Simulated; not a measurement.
**Sb₂Os (Pnnm)**

These are results of an electronic-structure code, DFT r2SCAN, scalar-relativistic, plane waves, PAW, not measurements.

Cutoff 500 eV; k points 6×6×12 on the computed 6-atom cell (Γ-centred); Gaussian smearing, width 0.02 eV; no spin polarisation.

The structure is relaxed at this level of theory with its symmetry kept.

Space group Pnnm (No. 58). a = 5.967 Å, b = 6.723 Å, c = 3.242 Å, α = 90.00°, β = 90.00°, γ = 90.00°
```tsv
atom	site	symmetry	x	y	z
Sb	4g	..m	0.1819	0.3589	0.0000
Os	2a	..2/m	0.0000	0.0000	0.0000
```

| Item | Value |
| --- | --- |
| Space group | Pnnm (No. 58) |
| Volume per atom | 21.68 Å³ |
| Formation energy from the elements' standard states (uncorrected) | -0.060 eV/atom |
| Generalised Kohn–Sham band gap | 0.50 eV, indirect from R to (0.000, 0.000, 0.250) |
| Löwdin character of the top 1 eV of the valence band | Os 5d 57 %, Sb 5p 38 % |
| Löwdin character of the lowest 1 eV of the conduction band | Os 5d 61 %, Sb 5p 30 % |
| Electron masses at the edge by Cartesian direction of the standard setting (m_e; degenerate bands sorted by energy; no spin-orbit coupling) | x: 0.45; y: 1.8; z: 0.56 |
| Hole masses at the edge by Cartesian direction of the standard setting (m_e; degenerate bands sorted by energy; no spin-orbit coupling) | x: 0.32, 0.32; y: 0.43, 0.43; z: 0.72, 0.72 |
| Bader charges (e) | Sb (4 in the cell) 0.29, Os (2 in the cell) -0.57 |

Spin-orbit coupling is left out, which matters for the bands of heavy elements.

Timing: 4 of the runs behind this (inputs of 2 to 6 atoms) needed 24 s to 12 min of wall time each, on one thread of Arm Neoverse N1 (where recorded). For example: r2SCAN single point, 12 min. Launch command of the longest: `dft run input.yaml --threads 1 --pin off --max-ram 2560MiB --backend cpu --events-out ev --progress --plain --runs-dir out`. Some hosts were shared, and the program was a development build.
